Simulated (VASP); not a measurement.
# GaP (P6_3mc) in VASP: settings compared

One crystal, GaP, is run at these levels: LDA, PBE; tasks: phonons, elastic constants.

All numbers are computed with VASP 6.6.1; they aren't measurements. Logs are shortened: lines on timing, memory, paths and dates and some standing lists are left out, and cuts for length are marked.

**1. The structure**

Symmetry: P6_3mc, No. 186, hexagonal system. Conventional cell: a = 3.842 Å, b = 3.842 Å, c = 6.333 Å, α = 90.00°, β = 90.00°, γ = 120.00°. Ga (site symmetry 3m) has 4 P at 2.36 to 2.37 Å as nearest neighbours. P (site symmetry 3m) has 4 Ga at 2.36 to 2.37 Å as nearest neighbours.

Measurements of this composition are mostly on another form, of space group No. 216.

**2. Phonons, LDA**

Input file POSCAR:

```
GaP
1.0
    3.8417188846      0.0000000000      0.0000000000
   -1.9208594423      3.3270261483      0.0000000000
    0.0000000000      0.0000000000      6.3329327300
Ga P
2 2
Direct
    0.3333333333      0.6666666667      0.0000544900
    0.6666666667      0.3333333333      0.5000544900
    0.3333333333      0.6666666667      0.3739455100
    0.6666666667      0.3333333333      0.8739455100
```

Input file INCAR.step1:

```
SYSTEM = GaP
ALGO = Fast ; EDIFF = 1E-8
EDIFFG = -0.002 ; ENCUT = 600
GGA = CA ; IBRION = 2
ISIF = 3 ; ISMEAR = -1
LASPH = .TRUE. ; LCHARG = .FALSE.
LREAL = .FALSE. ; LWAVE = .FALSE.
NELM = 60 ; NSW = 40
PREC = Accurate ; SIGMA = 0.05
```

Input file INCAR.step2:

```
SYSTEM = GaP
ALGO = Fast ; EDIFF = 1E-8
ENCUT = 600 ; GGA = CA
IBRION = 8 ; ISIF = 2
ISMEAR = -1 ; LASPH = .TRUE.
LCHARG = .FALSE. ; LREAL = .FALSE.
LWAVE = .FALSE. ; NELM = 60
NSW = 1 ; PREC = Accurate
SIGMA = 0.05
```

Input file KPOINTS:

```
k-points
0
G
  6 6 3
  0 0 0
```

Potentials or basis: VASP PAW LDA potentials, release 64 (Ga_d, P).

The run is started by

```console
cat potpaw_LDA.64/Ga_d/POTCAR potpaw_LDA.64/P/POTCAR > POTCAR
cp INCAR.step1 INCAR
mpirun -np 1 vasp_std > vasp.out
cp CONTCAR POSCAR
cp INCAR.step2 INCAR
mpirun -np 1 vasp_std > vasp.out
```

OUTCAR:

```text
SYSTEM = GaP
   EDIFF = 1E-8
   ENCUT = 600
   GGA = CA
   IBRION = 8
   ISIF = 2
   ISMEAR = -1
   LASPH = .TRUE.
   LREAL = .FALSE.
   NELM = 60
   NSW = 1
   PREC = Accurate

 ion  position               nearest neighbor table
   1  0.333  0.667  0.000-   4 2.33   4 2.33   4 2.33   3 2.34
   2  0.667  0.333  0.500-   3 2.33   3 2.33   3 2.33   4 2.34
   3  0.333  0.667  0.374-   2 2.33   2 2.33   2 2.33   1 2.34
   4  0.667  0.333  0.874-   1 2.33   1 2.33   1 2.33   2 2.34

  LATTYP: Found a hexagonal cell.
 ALAT       =     3.8013138143
 C/A-ratio  =     1.6486720522

  Lattice vectors:

 A1 = (   3.8013138143,   0.0000000000,   0.0000000000)
 A2 = (  -1.9006569071,   3.2920343310,   0.0000000000)
 A3 = (   0.0000000000,   0.0000000000,   6.2671198471)

Analysis of symmetry for initial positions (statically):
=====================================================================
 Subroutine PRICEL returns:
 Original cell was already a primitive cell.

 Routine SETGRP: Setting up the symmetry group for a
 hexagonal supercell.

 Subroutine GETGRP returns: Found 12 space group operations
 (whereof  6 operations were pure point group operations)
 out of a pool of 24 trial point group operations.

The static configuration has the point symmetry C_3v.
 The point group associated with its full space group is C_6v.

Analysis of symmetry for dynamics (positions and initial velocities):
=====================================================================
 Subroutine PRICEL returns:
 Original cell was already a primitive cell.

 Routine SETGRP: Setting up the symmetry group for a
 hexagonal supercell.

 Subroutine GETGRP returns: Found 12 space group operations
 (whereof  6 operations were pure point group operations)
 out of a pool of 24 trial point group operations.

The dynamic configuration has the point symmetry C_3v.
 The point group associated with its full space group is C_6v.

 Subroutine INISYM returns: Found 12 space group operations
 (whereof  6 operations are pure point group operations),
 and found     1 'primitive' translations

----------------------------------------------------------------------------------------

                                     Primitive cell

  volume of cell :      78.4271

  direct lattice vectors                    reciprocal lattice vectors
     3.801313814  0.000000000  0.000000000     0.263066942  0.151881770  0.000000000
    -1.900656907  3.292034331  0.000000000     0.000000000  0.303763539  0.000000000
     0.000000000  0.000000000  6.267119847     0.000000000  0.000000000  0.159562929

  length of vectors
     3.801313814  3.801313814  6.267119847     0.303763539  0.303763539  0.159562929

  position of ions in fractional coordinates (direct lattice)
     0.333333333  0.666666667  0.000105072
     0.666666667  0.333333333  0.500105072
     0.333333333  0.666666667  0.373894928
     0.666666667  0.333333333  0.873894928

  ion indices of the primitive-cell ions
   primitive index   ion index
                 1           1
                 2           2
                 3           3
                 4           4

----------------------------------------------------------------------------------------

 KPOINTS: k-points

Automatic generation of k-mesh.
 Grid dimensions read from file:
 generate k-points for:    6    6    3

 Generating k-lattice:

  Cartesian coordinates                     Fractional coordinates (reciprocal lattice)
     0.043844490  0.025313628  0.000000000     0.166666667  0.000000000  0.000000000
     0.000000000  0.050627257  0.000000000     0.000000000  0.166666667  0.000000000
     0.000000000  0.000000000  0.053187643     0.000000000  0.000000000  0.333333333

  Length of vectors
     0.050627257  0.050627257  0.053187643

[... 63 lines left out ...]
  volume/ion in A,a.u.               =      19.61       132.31
  Fermi-wavevector in a.u.,A,eV,Ry     =   1.262855  2.386451 21.698624  1.594804
  Thomas-Fermi vector in A             =   2.396242
   LORBIT       =      0    0 simple, 1 ext, 2 COOP (PROOUT), +10 PAW based schemes
   GGA     = CA    functional components
   LHFCALC =     F    Hartree Fock is set to
   AEXX    =    0.0000 exact exchange contribution
   IVDW    =     0    specifies the selected vdW correction
   LEPSILON=     F    determine dielectric tensor
   LRPA    =     F    only Hartree local field effects (RPA)
 non-spin polarized calculation
 RMM-DIIS sequential band-by-band and
  energy-cutoff  :      600.00
  volume of cell :       78.43
 maximum number of plane-waves:      2641
   NGX = 15   NGY = 15   NGZ = 25

--------------------------------------- Ionic step        1  -------------------------------------------

 number of electron      35.9999986 magnetization

 Free energy of the ion-electron system (eV)
  ---------------------------------------------------
  ext. energy  EPLUGINS =         0.00000000
  ---------------------------------------------------
  free energy    TOTEN  =       -20.84481563 eV

  energy without entropy =      -20.84481545  energy(sigma->0) =      -20.84481554

 E-fermi :   5.5790     XC(G=0): -10.3006

 val. band max:        4.9504366933   @ k =   0.0000   0.0000   0.0000
 cond. band min:       6.2398555878   @ k =   0.0000   0.0000   0.0000
 fundamental gap:      1.2894188945
 Fermi energy:         5.5789841434

 k-point     1 :       0.0000    0.0000    0.0000
  band No.  band energies     occupation
      1     -10.0179      2.00000
      2      -9.9318      2.00000
      3      -9.9258      2.00000
      4      -9.9258      2.00000
      5      -9.9103      2.00000
      6      -9.9103      2.00000
[... 339 lines left out ...]
     21       8.2585      0.00000
     22      11.0936      0.00000

------------------------ aborting loop because EDIFF is reached ----------------------------------------

  FORCE on cell =-STRESS in cart. coord.  units (eV):
  Direction    XX          YY          ZZ          XY          YZ          ZX
  --------------------------------------------------------------------------------------
  -------------------------------------------------------------------------------------
  Total        0.0010635      0.0010635      0.0098173      0.0000000     -0.0000000      0.0000000
  in kB        0.0217264      0.0217264      0.2005555      0.0000000     -0.0000000      0.0000000
  external PRESSURE =       0.0813361 kB  Pullay stress =       0.0000000 kB

 VOLUME and BASIS-vectors are now :
 -----------------------------------------------------------------------------
  energy-cutoff  :      600.00
  volume of cell :       78.43
      direct lattice vectors                 reciprocal lattice vectors
     3.801313814  0.000000000  0.000000000     0.263066942  0.151881770  0.000000000
    -1.900656907  3.292034331  0.000000000     0.000000000  0.303763539  0.000000000
     0.000000000  0.000000000  6.267119847     0.000000000  0.000000000  0.159562929

 POSITION                                       TOTAL-FORCE (eV/Angst)
 -----------------------------------------------------------------------------------
     -0.00000      2.19469      0.00066        -0.000000      0.000000      0.000328
      1.90066      1.09734      3.13422         0.000000     -0.000000      0.000328
     -0.00000      2.19469      2.34324         0.000000     -0.000000     -0.000328
      1.90066      1.09734      5.47680         0.000000     -0.000000     -0.000328
 -----------------------------------------------------------------------------------
    total drift:                                0.000000      0.000000     -0.000264

  FREE ENERGIE OF THE ION-ELECTRON SYSTEM (eV)
  ---------------------------------------------------
  free  energy   TOTEN  =       -20.8448156343 eV

  energy  without entropy=      -20.8448154455  energy(sigma->0) =      -20.84481554

[... ionic steps 2 to 9 ...]

--------------------------------------- Ionic step       10  -------------------------------------------

------------------------ aborting loop because EDIFF is reached ----------------------------------------

[... ionic steps 11 to 11 ...]

--------------------------------------- Ionic step       12  -------------------------------------------

 Free energy of the ion-electron system (eV)
  ---------------------------------------------------
  ---------------------------------------------------
  free energy    TOTEN  =        -0.06018030 eV

  energy without entropy =       -0.06018030

------------------------ aborting loop because EDIFF is reached ----------------------------------------

 INTERNAL STRAIN TENSOR  FOR ION    3  DIRECTION 3   (eV/Angst):
 -----------------------------------------------------------------------------
     4.83016  0.00000  0.00000
    -0.00000  4.83016  0.00000
     0.00000  0.00000 -8.61127

 INTERNAL STRAIN TENSOR FOR ION    4 for displacements in x,y,z  (eV/Angst):
          X           Y           Z          XY          YZ          ZX
  --------------------------------------------------------------------------------
  x     0.00000     0.00000     0.00000     7.44993    -0.00000     5.41005
  y     7.44993    -7.44993    -0.00000     0.00000     4.91753     0.00000
  z     4.83016     4.83016    -8.61127     0.00000     0.00000     0.00000

 SECOND DERIVATIVES (NOT SYMMETRIZED)
 ------------------------------------
               1X          1Y          1Z          2X          2Y          2Z          3X          3Y          3Z          4X          4Y          4Z
  1X   -10.121961    0.000000    0.000000   -0.362124    0.000000   -0.000000    0.650062    0.000000   -0.000000    9.834023    0.000000   -0.000000
  1Y    -0.000000  -10.121961    0.000000    0.000000   -0.362124    0.000000    0.000000    0.650062    0.000000    0.000000    9.834023    0.000000
  1Z     0.000000   -0.000000  -12.382931    0.000000    0.000000    2.002615    0.000000    0.000000    6.204811   -0.000000    0.000000    4.175505
  2X    -0.362124    0.000000    0.000000  -10.121961    0.000000    0.000000    9.834023    0.000000    0.000000    0.650062   -0.000000    0.000000
  2Y    -0.000000   -0.362124   -0.000000    0.000000  -10.121961   -0.000000    0.000000    9.834023   -0.000000    0.000000    0.650062   -0.000000
  2Z     0.000000   -0.000000    2.002615    0.000000    0.000000  -12.382931    0.000000   -0.000000    4.175505    0.000000    0.000000    6.204811
  3X     0.679702    0.000000    0.000000    9.861847    0.000000    0.000000  -10.593264    0.000000    0.000000    0.051715    0.000000   -0.000000
  3Y    -0.000000    0.679702    0.000000    0.000000    9.861847    0.000000   -0.000000  -10.593264    0.000000    0.000000    0.051715    0.000000
  3Z     0.000000   -0.000000    6.175877    0.000000    0.000000    4.205483   -0.000000    0.000000  -13.016310   -0.000000    0.000000    2.634950
  4X     9.861847   -0.000000    0.000000    0.679702    0.000000    0.000000    0.051715    0.000000    0.000000  -10.593264    0.000000    0.000000
  4Y     0.000000    9.861847   -0.000000   -0.000000    0.679702    0.000000    0.000000    0.051715    0.000000    0.000000  -10.593264   -0.000000
  4Z     0.000000    0.000000    4.205483    0.000000    0.000000    6.175877    0.000000    0.000000    2.634950    0.000000    0.000000  -13.016310

 Eigenvectors and eigenvalues of the dynamical matrix
 ----------------------------------------------------

   1 f  =   11.179440 THz    70.242493 2PiTHz  372.905979 cm-1    46.234428 meV
             X         Y         Z           dx          dy          dz
     -0.000000  2.194690  0.000658     0.000000    0.000000   -0.098775
      1.900657  1.097345  3.134218     0.000000    0.000000    0.098775
     -0.000000  2.194690  2.343244    -0.000000   -0.000000    0.700174
      1.900657  1.097345  5.476804    -0.000000   -0.000000   -0.700174
[... 71 lines left out ...]
  12 f/i=    0.013798 THz     0.086695 2PiTHz    0.460252 cm-1     0.057064 meV
             X         Y         Z           dx          dy          dz
     -0.000000  2.194690  0.000658     0.146613    0.570340   -0.000000
      1.900657  1.097345  3.134218     0.146613    0.570340   -0.000000
     -0.000000  2.194690  2.343244     0.097453    0.379104   -0.000000
      1.900657  1.097345  5.476804     0.097453    0.379104   -0.000000

--------------------------------------------------------------------------------------------------------

 ELASTIC MODULI CONTR FROM IONIC RELAXATION (kBar)
 Direction    XX          YY          ZZ          XY          YZ          ZX
 --------------------------------------------------------------------------------
 XX        -305.4766    121.8252    163.7100      0.0000      0.0000      0.0000
 YY         121.8252   -305.4766    163.7100     -0.0000      0.0000     -0.0000
 ZZ         163.7100    163.7100   -291.8678      0.0000     -0.0000     -0.0000
 XY           0.0000     -0.0000      0.0000   -213.6509      0.0000      0.0000
 YZ           0.0000      0.0000     -0.0000      0.0000    -92.4940     -0.0000
 ZX           0.0000     -0.0000     -0.0000     -0.0000     -0.0000   -112.1294
 --------------------------------------------------------------------------------
```

Run time: 8.1 min. Hardware: 1 thread of AMD EPYC 9R45 (Zen 5), shared host; peak memory 0.4 GiB.

Results:

| Property | Result |
| --- | --- |
| Relaxed volume | 19.61 Å³/atom |
| Relaxed cell | a = 3.801 Å, b = 3.801 Å, c = 6.267 Å, α = 90.00°, β = 90.00°, γ = 120.00° |
| Space group after relaxing (to 0.05 Å) | P6_3mc (No. 186) |
| Highest phonon frequency at Γ, LO-TO splitting left out | 373 cm⁻¹ |

Step by step:
```csv
step,energy change (eV),largest force (eV/Å),pressure (GPa),volume (Å³)
1,0.0000,0.0051,-2.64,80.94
2,-0.0151,0.0153,1.57,77.10
3,-0.0215,0.0079,0.01,78.42
4,-0.0215,0.0077,-0.06,78.47
5,-0.0215,0.0010,-0.06,78.47
6,-0.0215,0.0016,-0.06,78.47
7,-0.0215,0.0001,-0.01,78.44
8,-0.0215,0.0005,0.01,78.43
9,-0.0215,0.0003,-0.01,78.43
10,-0.0215,0.0004,-0.01,78.43
```

Final structure:
```cif
data_structure
_symmetry_space_group_name_H-M 'P 1'
_symmetry_Int_Tables_number 1
_cell_length_a 3.8013
_cell_length_b 3.8013
_cell_length_c 6.2671
_cell_angle_alpha 90.000
_cell_angle_beta 90.000
_cell_angle_gamma 120.000
_cell_volume 78.43
loop_
_atom_site_label
_atom_site_type_symbol
_atom_site_fract_x
_atom_site_fract_y
_atom_site_fract_z
_atom_site_occupancy
Ga1 Ga 0.33333 0.66667 0.00011 1
Ga2 Ga 0.66667 0.33333 0.50011 1
P1 P 0.33333 0.66667 0.37389 1
P2 P 0.66667 0.33333 0.87389 1
```

Phonon frequencies in cm⁻¹ (negative: imaginary):
```csv
q point,frequencies
"(0.000, 0.000, 0.000)",0 0 0 73 73 233 355 355 363 365 365 373
```

**3. Elastic constants, LDA**

POSCAR is that of step 2.

Input file INCAR.step1:

```
PREC     = Accurate       # precision mode
ENCUT    = 600            # plane-wave cutoff, eV
EDIFF    = 1E-8           # SCF threshold, eV
ISMEAR   = -1             # smearing method
SIGMA    = 0.05           # smearing width, eV
LREAL    = F              # projectors in reciprocal space
LASPH    = T              # aspherical terms in the spheres
NELM     = 100            # most SCF steps
ALGO     = Fast           # electronic algorithm
ISIF     = 3              # what is computed and relaxed
LWAVE    = F              # write WAVECAR
LCHARG   = F              # write CHGCAR
GGA      = CA             # functional
IBRION   = 2              # ionic algorithm
NSW      = 40             # ionic steps
EDIFFG   = -0.002         # ionic threshold
```

Input file INCAR.step2:

```
PREC     = Accurate       # precision mode
ENCUT    = 600            # plane-wave cutoff, eV
EDIFF    = 1E-8           # SCF threshold, eV
ISMEAR   = -1             # smearing method
SIGMA    = 0.05           # smearing width, eV
LREAL    = F              # projectors in reciprocal space
LASPH    = T              # aspherical terms in the spheres
NELM     = 100            # most SCF steps
ALGO     = Fast           # electronic algorithm
ISIF     = 3              # what is computed and relaxed
LWAVE    = F              # write WAVECAR
LCHARG   = F              # write CHGCAR
GGA      = CA             # functional
IBRION   = 6              # ionic algorithm
NFREE    = 2            
POTIM    = 0.015          # step
NSW      = 1              # ionic steps
```

Input file KPOINTS:

```
regular mesh
0
Gamma
  6 6 3
```

Potentials or basis: VASP PAW LDA potentials, release 64 (Ga_d, P).

The run is started by

```console
cat potpaw_LDA.64/Ga_d/POTCAR potpaw_LDA.64/P/POTCAR > POTCAR
cp INCAR.step1 INCAR
mpirun -np 1 vasp_std > vasp.out
cp CONTCAR POSCAR
cp INCAR.step2 INCAR
mpirun -np 1 vasp_std > vasp.out
```

It took 16 min on 1 thread of AMD EPYC 9R45 (Zen 5), shared host; peak memory 0.29 GiB.

The run converged. Its results:

| Item | Value |
| --- | --- |
| Relaxed volume | 19.61 Å³/atom |
| Relaxed cell | a = 3.801 Å, b = 3.801 Å, c = 6.267 Å, α = 90.00°, β = 90.00°, γ = 120.00° |
| Space group after relaxing (to 0.05 Å) | P6_3mc (No. 186) |
| Voigt bulk modulus | 90 GPa |
| Highest phonon frequency at Γ, LO-TO splitting left out | 373 cm⁻¹ |

Step by step:
```
step  energy change (eV)  largest force (eV/Å)  pressure (GPa)  volume (Å³)
   1              0.0000                0.0051           -2.64        80.94
   2             -0.0151                0.0153            1.57        77.10
   3             -0.0215                0.0079            0.01        78.42
   4             -0.0215                0.0077           -0.06        78.47
   5             -0.0215                0.0010           -0.06        78.47
   6             -0.0215                0.0016           -0.06        78.47
   7             -0.0215                0.0001           -0.01        78.44
   8             -0.0215                0.0005            0.01        78.43
   9             -0.0215                0.0003           -0.01        78.43
  10             -0.0215                0.0004           -0.01        78.43
```

Final structure:
```
CELL_PARAMETERS angstrom
3.80131 0.00000 0.00000
-1.90066 3.29203 0.00000
0.00000 0.00000 6.26712
ATOMIC_POSITIONS crystal
Ga 0.33333 0.66667 0.00011
Ga 0.66667 0.33333 0.50011
P 0.33333 0.66667 0.37389
P 0.66667 0.33333 0.87389
```

Phonon frequencies in cm⁻¹ (negative: imaginary):
```
              q point                              frequencies
(0.000, 0.000, 0.000)  0 0 0 74 74 233 355 355 363 365 365 373
```

Elastic tensor in Voigt notation (GPa, in the Cartesian axes of the cell as first typed):
```
171  58  37   0   0   0
 58 171  37   0   0   0
 37  37 201   0   0   0
  0   0   0  45   0   0
  0   0   0   0  45   0
  0   0   0   0   0  57
```

Clamped-ion elastic tensor (GPa):
```
203  44  21   0   0   0
 44 203  21   0   0   0
 21  21 231   0   0   0
  0   0   0  56   0   0
  0   0   0   0  56   0
  0   0   0   0   0  80
```

(Continued in part 2 of 2.)
